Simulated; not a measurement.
# Polymorphs of Se

Computed with DFT PBEsol, scalar-relativistic, plane waves, PAW. Settings: cutoff 420 eV, Γ-centred meshes no coarser than 0.19 Å⁻¹ for metals and 0.3 Å⁻¹ for insulators (2π included), Gaussian smearing.

All energies are static (0 K, no zero-point motion). The comparison covers the computed candidates alone. For metals, differences of a few meV/atom aren't resolved. No dispersion correction is applied, so the spacing between layers, chains or molecules is poorly fixed, and with it the volume and density (Se R-3m, Se Cmcm, Se I4/mmm, Se P6_3/mmc). No run is spin-polarised.

| # | started from | space group | atoms | V (Å³/atom) | ΔE (meV/atom) | gap on mesh (eV) |
| --- | --- | --- | --- | --- | --- | --- |
| 1 | database cell | P3_221 (No. 154) | 3 | 24.1 | 0 | 0.45 |
| 2 | database cell | R-3 (No. 148) | 6 | 25.2 | 35 | 0.98 |
| 3 | database cell | Pbam (No. 55) | 4 | 22.9 | 84 | 0.00 |
| 4 | grey arsenic (A7) type, changed | R-3m (No. 166) | 1 | 21.6 | 93 | 0.00 |
| 5 | alpha-gallium type | Cmce (No. 64) | 4 | 23.5 | 113 | 0.00 |
| 6 | samarium (9R) type, changed | R-3m (No. 166) | 3 | 23.6 | 125 | 0.19 |
| 7 | database cell | Cmcm (No. 63) | 2 | 24.6 | 140 | 0.00 |
| 8 | iodine type, changed | I4/mmm (No. 139) | 2 | 22.7 | 177 | 0.00 |
| 9 | alpha-boron type, changed | R-3m (No. 166) | 12 | 24.3 | 199 | 0.00 |
| 10 | indium (bct) type, changed | I4/mmm (No. 139) | 1 | 24.9 | 200 | 0.00 |
| 11 | dhcp type, changed | P6_3/mmc (No. 194) | 4 | 21.4 | 218 | 0.00 |
| 12 | hcp type, changed | P6_3/mmc (No. 194) | 2 | 21.1 | 279 | 0.00 |
| 13 | simple hexagonal type | P6/mmm (No. 191) | 1 | 21.0 | 311 | 0.00 |
| 14 | beta-tin type | I4_1/amd (No. 141) | 2 | 21.5 | 315 | 0.00 |
| 15 | lonsdaleite type | P6_3/mmc (No. 194) | 4 | 36.5 | 366 | 0.00 |
| 16 | graphite type, changed | P6_3/mmc (No. 194) | 4 | 24.3 | 418 | 0.00 |
| 17 | database cell | Im-3m (No. 229) | 1 | 19.2 | 457 | 0.00 |
| 18 | omega type | P6/mmm (No. 191) | 3 | 19.9 | 463 | 0.00 |
| 19 | diamond type | Fd-3m (No. 227) | 2 | 30.1 | 537 | 0.00 |
| 20 | beta-tungsten (A15) type | Pm-3n (No. 223) | 8 | 19.6 | 648 | 0.00 |

The lowest structure: Space group P3_221 (No. 154), trigonal, a = 4.038 Å, c = 5.122 Å. Se is coordinated by 2 Se at 2.44 Å.

```cif
data_structure
_symmetry_space_group_name_H-M 'P3_221'
_symmetry_Int_Tables_number 154
_cell_length_a 4.0379
_cell_length_b 4.0379
_cell_length_c 5.1221
_cell_angle_alpha 90.000
_cell_angle_beta 90.000
_cell_angle_gamma 120.000
_cell_volume 72.32
loop_
_atom_site_label
_atom_site_type_symbol
_atom_site_symmetry_multiplicity
_atom_site_Wyckoff_symbol
_atom_site_fract_x
_atom_site_fract_y
_atom_site_fract_z
_atom_site_occupancy
Se1 Se 3 b 0.24874 0.00000 0.16667 1
```

The second: Space group R-3 (No. 148), trigonal, a = 10.703 Å, c = 4.567 Å. Around Se lie 2 Se at 2.43 Å.

Q: Which structure would take over first under pressure, if all were incompressible?

A: Number 4, R-3m (No. 166), has the least ΔE/ΔV: 93 meV/atom over 24.11 − 21.58 Å³/atom, about 5.9 GPa. This crude estimate ignores compression.

Cost: 29 of the runs behind this (PBEsol cell relaxation) took 3.8 s to 7 min of wall time each (median 63 s), on 1 to 4 threads of various Arm Neoverse and Intel Xeon processors (where recorded). Some hosts were shared, so the times are rough. The program was a development build.
